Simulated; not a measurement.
## PdRh: band structure with LDA

The system is PdRh.

```
Pd Rh
1.0
     1.37921    0.79629    4.49525
    -1.37921    0.79629    4.49525
     0.00000   -1.59258    4.49525
Pd Rh
1 1
Cartesian
  0.0000 0.0000 0.0000
  0.0000 0.0000 6.7429
```

The cell comes from a database or a generator and needn't be the stable form of this composition.

```json
{"Program": "unnamed code", "Task": "band structure", "Functional": "LDA", "Potentials or basis": "all-electron LAPW, scalar-relativistic", "Cutoff": "265 eV (chosen from the basis error)", "Basis error allowed": "0.001 eV/atom", "k mesh": "11 × 11 × 11", "Occupations": "fermi-dirac, width 0.05 eV", "Spin": "no spin polarisation"}
```

```
Pressure                : -17.3 GPa
Band gap along the path : none (metal or under the smearing width)
```

Stress tensor (GPa, compression positive):
```
-17.59   0.00   0.00
  0.00 -17.59   0.00
  0.00   0.00 -16.71
```

Levels at the corners of the path, in eV from the Fermi level:
```csv
point,band 25,band 26,band 27,band 28,band 29,band 30
Γ,-2.82,-1.17,-1.17,0.27,0.27,0.79
L,-1.95,-1.18,-0.19,0.71,3.47,3.99
B1,-1.47,-1.33,-0.20,0.17,6.15,6.39
```

Run time: 120 s on 1 thread of Intel(R) Xeon(R) Processor @ 2.50GHz (Skylake/Cascade Lake), on a shared host, peak memory 0.64 GiB.
